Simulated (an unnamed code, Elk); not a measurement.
Te: Fourier components of the all-electron density

```yaml
crystal:
  lattice:
    - [4.45800, 0.00000, 0.00000]
    - [-2.22900, 3.86074, 0.00000]
    - [0.00000, 0.00000, 5.92500]
  atoms:
    - { symbol: Te, position: [0.74500, 0.00000, 0.33333] }
    - { symbol: Te, position: [0.00000, 0.74500, 0.66667] }
    - { symbol: Te, position: [0.25500, 0.25500, 0.00000] }
```

Atoms are numbered in the order listed.

The cell is COD entry 1531230, as deposited and not checked against the literature; nothing was relaxed.

No spin–orbit coupling, which matters for the heavy atoms here.

The calculation used DFT, PBE, all-electron APW+lo, Dirac cores, scalar-relativistic bands in Elk 11.2.3 with local patches.

Sampling and basis: a Γ-centred 9×9×6 k mesh, Fermi–Dirac smearing of 0.0272 eV, R·Kmax = 8 on the mean sphere radius, lmax = 10, no spin polarisation; the unnamed code's LAPW agrees with Elk's plain run of this crystal within 0.15 eV in the gap (where the two part, Elk's levels and gaps are left out).

|F| is in electrons for the cell listed above (3 atoms), for atoms at rest (no thermal factor, no anomalous dispersion); h k l refer to that cell's reciprocal vectors, one member of each set of equal d and |F|.

(1) Which of the first 30 sets of reflections (by falling d) are absent or weaker than 0.005 e?

(2) List the first reflections with d and |F|.

(3) What is F(000)?

Results:

(1) 0 0 1, 0 0 2, 0 0 4.

(2) 
```
  h k l  count   d (Å)  sin θ/λ (1/Å)  F modulus (e)
  0 0 1      2  5.9250          0.084           0.00
 1 -1 0      6  3.8607          0.130          43.32
  1 0 1      6  3.2346          0.155          31.17
  0 1 1      6  3.2346          0.155         123.18
  0 0 2      2  2.9625          0.169           0.00
  0 1 2      6  2.3503          0.213          28.73
  1 0 2      6  2.3503          0.213         112.93
  1 1 0      6  2.2290          0.224          93.02
 1 -2 1     12  2.0863          0.240          52.93
  0 0 3      2  1.9750          0.253         115.60
  0 2 0      6  1.9304          0.259          38.12
 0 2 -1      6  1.8354          0.272          78.88
 2 -2 1      6  1.8354          0.272          70.70
 2 -1 2     12  1.7811          0.281          49.73
 0 1 -3      6  1.7583          0.284          34.48
 1 0 -3      6  1.7583          0.284          34.32
2 -2 -2      6  1.6173          0.309          67.24
  0 2 2      6  1.6173          0.309          75.25
  0 0 4      2  1.4813          0.338           0.00
  1 1 3     12  1.4782          0.338          79.45
 3 -1 0     12  1.4592          0.343          72.96
 1 -3 1     12  1.4169          0.353          46.88
  1 2 1     12  1.4169          0.353          52.32
 1 0 -4      6  1.3830          0.362          91.59
  1 0 4      6  1.3830          0.362          23.15
2 -2 -3      6  1.3805          0.362          32.98
 2 0 -3      6  1.3805          0.362          33.11
 3 -2 2     12  1.3090          0.382          45.15
  2 1 2     12  1.3090          0.382          50.25
 3 -3 0      6  1.2869          0.389          37.92
```

(3) The number of electrons in the cell, 156.

Wall-clock times with 3 atoms in the input: unnamed code, 2.4 min on one thread (processor not recorded). The unnamed code was a development build.
